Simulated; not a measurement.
# MnPd (P4/mmm): notebook

The runs below take MnPd through single point, with PBE, PBEsol.

Everything below comes from runs of the program. Logs are shortened: lines on timing, memory, paths and dates and some standing lists are left out, and cuts for length are marked.

## (1) The structure

Symmetry: P4/mmm, No. 123, tetragonal system. The conventional cell has a = 2.877 Å, b = 2.877 Å, c = 3.585 Å, α = 90.00°, β = 90.00°, γ = 90.00°. Pd (site symmetry 4/mmm) has 8 Mn at 2.71 Å and 4 Pd at 2.88 Å as nearest neighbours. Around Mn (site symmetry 4/mmm) lie 8 Pd at 2.71 Å and 4 Mn at 2.88 Å.

## (2) Single point, PBE, collinear spin, ferromagnetic start

input.yaml reads:

```yaml
crystal:
  lattice:
    - [2.877, 0.0, 0.0]
    - [0.0, 2.877, 0.0]
    - [0.0, 0.0, 3.585]
  atoms:
    - { symbol: Pd, position: [0.5, 0.5, 0.5] }
    - { symbol: Mn, position: [0.0, 0.0, 0.0], spin: 4.0 }
hamiltonian:
  xc: pbe
  pseudopotentials: { kind: paw }
magnetization:
  spin_polarized: true
kpoints:
  mp_grid: { grid: [9, 9, 8] }
scf:
  occupations: { method: gaussian, width: 0.05 }
output:
  forces: true
  stress: true
  eigenvalues: true
```

Potentials or basis: built-in PAW.

Run with:

```
$ dft run input.yaml --threads 2 --pin off --max-ram 5632MiB --backend cpu --events-out ev --progress --plain --runs-dir out
```

Standard output:

```text
Warning: RAYON_NUM_THREADS=2 ignored (pool sized by the plan → 2); use --threads N
Engine: dft, x86_64-unknown-linux-gnu
Pseudopotentials: kind: paw
Pseudopotential: Pd, paw, valence charge 18, recommended cutoff 420 eV (normal), Pd.paw
Pseudopotential: Mn, paw, valence charge 15, recommended cutoff 420 eV (normal), Mn.paw
Functional definition: PBE
  parameter kappa = 0.804
  parameter beta = 0.06672455060314922
  exchange = pbe_x(kappa = kappa, mu = beta*pi^2/3)
  correlation = pbe_c(beta = beta)
Crystal: 2 atoms, lattice volume = 29.674 Å³
Basis set: ecut = 420 eV, 575 PW (Γ), exchange–correlation on 40×40×48 points (8 copies of the dense FFT grid, shifted against one another)
Bands: 23, of which v1, the nominal top of the filled ones, is band 17 counted from 1 (16 counted from 0)
Symmetry: 16 space group operations
Space group: P4/mmm (ITA 123), of the structure as read, at distance tolerance 3.1e-5 Å
Magnetic group: BNS 123.339 (UNI 999), of the structure as read, at distance tolerance 3.1e-5 Å
k-points: 75 of 648
Non-local potential: Pd, projectors of the file, l = 0: 2, l = 1: 2, l = 2: 2, l = 3: 1
Non-local potential: Mn, projectors of the file, l = 0: 3, l = 1: 2, l = 2: 3, l = 3: 1
PAW form: soft (Blöchl's): semilocal exchange-correlation on the pseudo side does not see the compensation charge
PAW one-centre angular grid: Pd, 590 points (default); XC on 64 Gauss nodes
PAW one-centre angular grid: Mn, 590 points (default); XC on 64 Gauss nodes
Initial density: superposition of atomic densities (chi_scale 0.1, normalization cell)
Starting moments: Σ|m| = 4 μB on 1 of 2 sites
Initial wavefunctions: pseudopotential atomic-orbital guess
Functional: x = pbe(κ = 0.804, μ = 0.2195149727645171), c = pbe(β = 0.06672455060314922)
SCF iter   1: F=—  HF=-10873.833649 eV  |F-HF|=—  |Δ(HF+E_count)|=         —  Δρ=1.34e-1 (↑1.00e-1 ↓1.34e-1)  dr2=2.32e1  dr2_m=2.01e-1  M=3.505 μB ∫|m|=3.579 μB  β_m=0.30  ethr=3.10e-3  ⟨swp⟩=5.0  Hψ=13099  notcnv=0
Mixer restart at iter 1: flushing history
preconditioner: auto → none  [metal: Δε(μ)=0.005 eV  Ē_g=8.167 eV  σ=0.050 eV  W_gap=0.05  n_scr=6 (ndim 8)  ℏωp=28.1 eV  f_vac=0.000  D(μ)=3.25/eV (n_scr^D=40)  sad-step TF]
SCF iter   2: F=—  HF=-10872.209051 eV  |F-HF|=—  |Δ(HF+E_count)|=    1.62e0  Δρ=5.23e-2 (↑2.77e-2 ↓5.23e-2)  dr2=2.19e0  dr2_m=1.47e-1  M=4.237 μB ∫|m|=4.286 μB  β_m=0.35  ethr=3.10e-3  ⟨swp⟩=2.7  Hψ=7626  notcnv=0  defer=223
SCF iter   3: F=—  HF=-10871.991306 eV  |F-HF|=—  |Δ(HF+E_count)|=   2.18e-1  Δρ=2.50e-2 (↑2.50e-2 ↓2.11e-2)  dr2=8.60e-2  dr2_m=1.01e-1  M=4.355 μB ∫|m|=4.417 μB  β_m=0.53  ethr=3.10e-3  ⟨swp⟩=2.2  Hψ=5762  notcnv=0  defer=221
SCF iter   4: F=—  HF=-10872.017989 eV  |F-HF|=—  |Δ(HF+E_count)|=         —  Δρ=1.35e-2 (↑1.16e-2 ↓1.35e-2)  dr2=1.35e-1  dr2_m=8.34e-3  M=4.363 μB ∫|m|=4.437 μB  β_m=0.53  ethr=2.60e-4  ⟨swp⟩=2.8  Hψ=7241  notcnv=0  defer=215
Mixer restart at iter 4: flushing history
SCF iter   5: F=—  HF=-10872.034063 eV  |F-HF|=—  |Δ(HF+E_count)|=   1.61e-2  Δρ=2.06e-2 (↑2.06e-2 ↓8.04e-3)  dr2=1.84e-1  dr2_m=2.13e-2  M=4.380 μB ∫|m|=4.472 μB  β_m=0.38  ethr=2.60e-4  ⟨swp⟩=3.0  Hψ=7827  notcnv=0  defer=214
SCF iter   6: F=—  HF=-10871.995128 eV  |F-HF|=—  |Δ(HF+E_count)|=   3.89e-2  Δρ=5.44e-3 (↑5.44e-3 ↓3.94e-3)  dr2=8.45e-4  dr2_m=5.74e-3  M=4.373 μB ∫|m|=4.462 μB  β_m=0.66  ethr=2.60e-4  ⟨swp⟩=2.9  Hψ=6289  notcnv=0  defer=214
SCF iter   7: F=—  HF=-10871.998365 eV  |F-HF|=—  |Δ(HF+E_count)|=   3.24e-3  Δρ=2.44e-3 (↑1.12e-3 ↓2.44e-3)  dr2=3.38e-3  dr2_m=2.80e-4  M=4.369 μB ∫|m|=4.465 μB  β_m=0.60  ethr=2.56e-6  ⟨swp⟩=2.0  Hψ=7039  notcnv=0  defer=214
SCF iter   8: F=—  HF=-10871.997591 eV  |F-HF|=—  |Δ(HF+E_count)|=   7.75e-4  Δρ=1.78e-4 (↑1.78e-4 ↓1.57e-4)  dr2=2.57e-5  dr2_m=1.72e-6  M=4.371 μB ∫|m|=4.470 μB  β_m=0.62  ethr=2.56e-6  ⟨swp⟩=2.0  Hψ=5971  notcnv=0  defer=214
SCF iter   9: F=—  HF=-10871.997575 eV  |F-HF|=—  |Δ(HF+E_count)|=   1.57e-5  Δρ=7.74e-5 (↑7.74e-5 ↓5.63e-5)  dr2=3.29e-6  dr2_m=5.96e-7  M=4.371 μB ∫|m|=4.470 μB  β_m=0.78  ethr=7.78e-8  ⟨swp⟩=2.0  Hψ=4643  notcnv=0  defer=214
SCF iter  10: F=—  HF=-10871.997578 eV  |F-HF|=—  |Δ(HF+E_count)|=   3.20e-6  Δρ=1.39e-5 (↑1.28e-5 ↓1.39e-5)  dr2=1.63e-7  dr2_m=1.84e-8  M=4.371 μB ∫|m|=4.470 μB  β_m=0.89  ethr=9.98e-9  ⟨swp⟩=2.0  Hψ=4728  notcnv=0  defer=214
SCF iter  11: F=—  HF=-10871.997578 eV  |F-HF|=—  |Δ(HF+E_count)|=   3.82e-8  Δρ=3.04e-6 (↑3.04e-6 ↓2.29e-6)  dr2=1.24e-9  dr2_m=1.76e-9  M=4.371 μB ∫|m|=4.470 μB  β_m=0.82  ethr=4.93e-10  ⟨swp⟩=2.0  Hψ=4664  notcnv=0  defer=214
SCF iter  12: F=-10871.997578 eV  HF=-10871.997578 eV  |F-HF|=6.89e-10  |Δ(HF+E_count)|=  4.86e-10  Δρ=1.41e-6 (↑1.41e-6 ↓4.82e-7)  dr2=8.22e-10  dr2_m=1.42e-10  M=4.371 μB ∫|m|=4.470 μB  ethr=3.75e-12  ⟨swp⟩=5.0  Hψ=12450  notcnv=0
SCF 1 converged in 12 iterations: F = -10871.997578 eV  dr2 = 8.22e-10
SCF converged after 12 iterations
Magnetization: 4.3709 μB (18.6855 up, 14.3145 down)
Absolute magnetization: 4.4707 μB (∫|ρ↑−ρ↓|, with the PAW one-centre terms)
Spin contamination: 0.0962 ħ² per cell (⟨S²⟩ above its minimum at these occupations)
Per-site moments (μB) at R_I (Å): [(0.35669196608468257, 1.1184472353411168), (3.9080723458327036, 1.1184472353411168)]
Free energy (F): -10871.997578 eV
Harris-Foulkes:  -10871.997578 eV  (|F-HF|=6.89e-10)
Internal energy: -10871.996681 eV  (E = F + TS)
E sigma→0 (E₀):  -10871.997130 eV
Entropy (-TS):   -0.000897 eV (-0.449 meV/atom)
Fermi energy:    17.361888 eV
--- Per-component energies (eV) ---
  E_band       = -390.922106
  E_kinetic    = 814.444146
  E_local      = -3695.252255  (includes V_loc(G=0)·N_el)
  E_nonlocal   = 464.890314
  E_hartree    = 1507.264967
  E_xc         = -281.296672
  E_vxc        = -355.674616  (∫ρ·V_xc dr)
  E_paw        = -5054.159052  (= ΣΔE_a)
  E_vpaw       = -633.860823  (= ΣTr[D̂ρ^β])
  E_aug_tail   = 0.000195  (compensation charges beyond the density's cutoff)
  E_ewald      = -4627.888324
  E_smearing   = -0.000897  (= −TS)
  E_closure    = 0.000000  (closes the sum)
  Σ components = -10871.997578   (vs F -10871.997578, Δ=0.00e0)
--- Forces (eV/Å), atoms counted from 1 ---
  atom   1  Pd     0.00000000     0.00000000     0.00000000
  atom   2  Mn    -0.00000000     0.00000000     0.00000000
  max |Σ_I F_I| component: 9.41e-29 eV/Å
--- Stress (GPa, compression-positive) ---
        4.709205       0.000000       0.000000
        0.000000       4.709205       0.000000
        0.000000       0.000000      -0.235654
  P = ⅓ Tr σ = 3.0609 GPa (30.609 kbar)
--- Band table (eV; the first three rows and the last of 150) ---
  k-point 0 ↑: bands = ["-67.3250", "-63.7087", "-33.0996", "-32.9855", "-32.9855", "-32.4048", "-32.4006", "-32.4006", "9.4730", "12.0003", "12.2052", "14.1730", "14.1730", "14.9248", "15.1775", "15.9365", "16.5861", "16.8531", "16.8531", "21.2208", "27.7202", "27.7202", "28.1714"]
  k-point 1 ↑: bands = ["-67.3249", "-63.7087", "-33.0963", "-32.9837", "-32.9837", "-32.4106", "-32.4023", "-32.4023", "9.6856", "12.0843", "12.2846", "14.2319", "14.2319", "14.8161", "15.2271", "15.8762", "16.5281", "16.6841", "16.6841", "20.2094", "28.1244", "28.1244", "29.3904"]
  k-point 2 ↑: bands = ["-67.3247", "-63.7088", "-33.0881", "-32.9794", "-32.9794", "-32.4251", "-32.4066", "-32.4066", "10.2962", "12.2863", "12.5095", "14.4085", "14.4085", "14.5208", "15.3698", "15.7129", "16.2588", "16.2588", "16.3652", "18.3003", "29.2453", "29.2453", "31.7433"]
  k-point 74 ↓: bands = ["-66.9785", "-59.4424", "-32.7636", "-32.7632", "-32.7215", "-28.3282", "-28.3278", "-28.2475", "12.9685", "13.4466", "13.5086", "15.8517", "16.2866", "16.3707", "16.8093", "17.4860", "19.6640", "20.3396", "24.4045", "24.4443", "25.7801", "25.7979", "26.8689"]
```

Run time: 2.2 s. Hardware: 2 threads of Intel Xeon 6975P-C (Granite Rapids), shared host; peak memory 0.41 GiB.

Results:

* Free energy: -10871.9976 eV
* Pressure: 3.1 GPa
* Band gap on the k mesh: none (metal or under the smearing width)
* Net moment: 4.37 μB per cell
* Absolute moment: 4.47 μB per cell
* Site moments: Pd +0.36; Mn +3.91 μB

## (3) Single point, PBEsol, collinear spin, ferromagnetic start

Changes to input.yaml since step 2:

```diff
@@ -9,3 +9,3 @@
 hamiltonian:
-  xc: pbe
+  xc: pbesol
   pseudopotentials: { kind: paw }
@@ -16,3 +16,3 @@
 scf:
-  occupations: { method: gaussian, width: 0.05 }
+  occupations: { method: gaussian, width: 0.02 }
 output:
```

Potentials or basis: built-in PAW.

Run with:

```
$ dft run input.yaml --threads 2 --pin off --max-ram 5632MiB --backend cpu --events-out ev --progress --plain --runs-dir out
```

Wall time 2.2 s (2 threads of Intel Xeon 6975P-C (Granite Rapids), shared host); peak memory 0.43 GiB.

It converged, with:

```yaml
Free_energy: -10775.5135 eV
Pressure: -4.3 GPa
Band_gap_on_the_k_mesh: none (metal or under the smearing width)
Net_moment: 4.37 μB per cell
Absolute_moment: 4.45 μB per cell
Site_moments: Pd +0.35; Mn +3.89 μB
```

Stress tensor (GPa, compression positive):
```
-2.73  0.00  0.00
 0.00 -2.73  0.00
 0.00  0.00 -7.55
```

Levels at points of the mesh, in eV from the Fermi level:
Spin up:
| k point | band 17 | band 18 | band 19 | band 20 | band 21 | band 22 |
| --- | --- | --- | --- | --- | --- | --- |
| (0.00, 0.00, 0.00) | -0.73 | -0.46 | -0.46 | 3.80 | 10.30 | 10.30 |
| (0.00, 0.00, -0.50) | -1.77 | -1.64 | -1.50 | -1.43 | 15.01 | 15.43 |
Spin down:
```
            k point  band 11  band 12  band 13  band 14  band 15  band 16  band 17  band 18
 (0.00, 0.00, 0.00)    -4.44    -2.26    -2.26    -1.42     0.66     1.55     2.53     2.56
(0.00, 0.00, -0.50)    -4.06    -2.14    -2.14    -1.47    -1.29    -0.04     1.58     1.58
```

Caveat: the PAW data sets come from PBE, with cores solved anew for the run's functional, which leaves a small shift of forces and pressure.
